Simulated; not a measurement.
## Calculated quadrupolar parameters for TeH₆O₆

The cell is a computed structure from the Materials Project (it need not be an observed phase), atoms as given.

```
Te H O
1.0
     5.45482    0.00000    0.00000
    -0.11141    5.52866    0.00000
    -2.54729   -2.57786    4.43389
Te H O
1 6 6
Direct
  0.99230 0.99578 0.99938
  0.39929 0.22321 0.00623
  0.81221 0.78141 0.45768
  0.76643 0.38068 0.97367
  0.58158 0.75052 0.97363
  0.16489 0.17287 0.53466
  0.21262 0.59984 0.99248
  0.19536 0.23088 0.92874
  0.72885 0.75787 0.57026
  0.73043 0.23246 0.01623
  0.78720 0.75870 0.06368
  0.24363 0.22370 0.43202
  0.25750 0.76436 0.97651
```

Sites (sets of like atoms) are named by element and the number of their first atom in this list.

All values are calculated (DFT, r2SCAN, plane waves and PAW, scalar-relativistic, 500 eV cutoff, Γ-centred 5×4×5 k-points, Fermi–Dirac smearing 0.02 eV), not measured.

Conventions: |V_zz| ≥ |V_yy| ≥ |V_xx|, η = (V_xx − V_yy)/V_zz, C_Q = eQV_zz/h. ν_Q = 3|C_Q|/[2I(2I − 1)].

²H: I = 1, Q = 2.858 mb; 17O: I = 5/2, Q = -25.58 mb. Q values from Pyykkö, Mol. Phys. 116, 1328 (2018).

| site | atoms (order as listed) | first shell | C_Q (MHz) | η | ν_Q (MHz) |
| --- | --- | --- | --- | --- | --- |
| H2 | 2 | 1 O at 1.01 Å; also 1 O at 1.78 Å | 0.192 | 0.16 | 0.288 |
| H3 | 3 | 1 O at 0.99 Å; also 1 O at 2.14 Å | 0.250 | 0.14 | 0.376 |
| H4 | 4 | 1 O at 0.99 Å; also 1 O at 1.91 Å | 0.230 | 0.15 | 0.345 |
| H5 | 5 | 1 O at 0.99 Å; also 1 O at 1.78 Å | 0.216 | 0.15 | 0.324 |
| H6 | 6 | 1 O at 0.99 Å; also 1 O at 2.06 Å | 0.245 | 0.13 | 0.368 |
| H7 | 7 | 1 O at 0.99 Å; also 1 O at 1.90 Å | 0.230 | 0.15 | 0.345 |
| O8 | 8 | 1 H at 1.01 Å, 1 Te at 1.97 Å; also 2 H at 1.90–2.06 Å | 8.19 | 0.74 | 1.23 |
| O9 | 9 | 1 H at 0.99 Å, 1 Te at 1.94 Å, angle 109° | 9.71 | 0.71 | 1.46 |
| O10 | 10 | 1 H at 0.99 Å, 1 Te at 1.96 Å; also 1 H at 1.78 Å | 9.54 | 0.65 | 1.43 |
| O11 | 11 | 1 H at 0.99 Å, 1 Te at 1.96 Å; also 1 H at 1.91 Å | 8.11 | 0.81 | 1.22 |
| O12 | 12 | 1 H at 0.99 Å, 1 Te at 1.94 Å, angle 109° | 9.64 | 0.77 | 1.45 |
| O13 | 13 | 1 H at 0.99 Å, 1 Te at 1.96 Å; also 1 H at 1.78 Å | 9.51 | 0.68 | 1.43 |

At H2, H3, H4, H5, H6 and H7 V_zz points along its bond to O (within 2°) in each case. At O8, O9, O10 and O13 V_zz stands upright on the plane of its two bonds (within 2°) in each case.

Te has no stable isotope with a ground-state quadrupole moment in the table, so these sites are left out.

At this cell the principal stresses reach 6 GPa in size with r2SCAN, which can matter for small gradients. The largest force is 0.8 eV/Å, so the atoms aren't at the calculated equilibrium and relaxing them would move these values. Without spin–orbit coupling the gradients at and beside Te can be off by some per cent, at some sites by more.

Hardware: 1 thread of Arm Neoverse V2 (aarch64; 8 cores open to the job, memory cap 2.5 GiB, no GPU), a shared host with a load of 0.4 a core. Wall time 78 s, CPU time 78 s, peak memory 0.77 GiB.
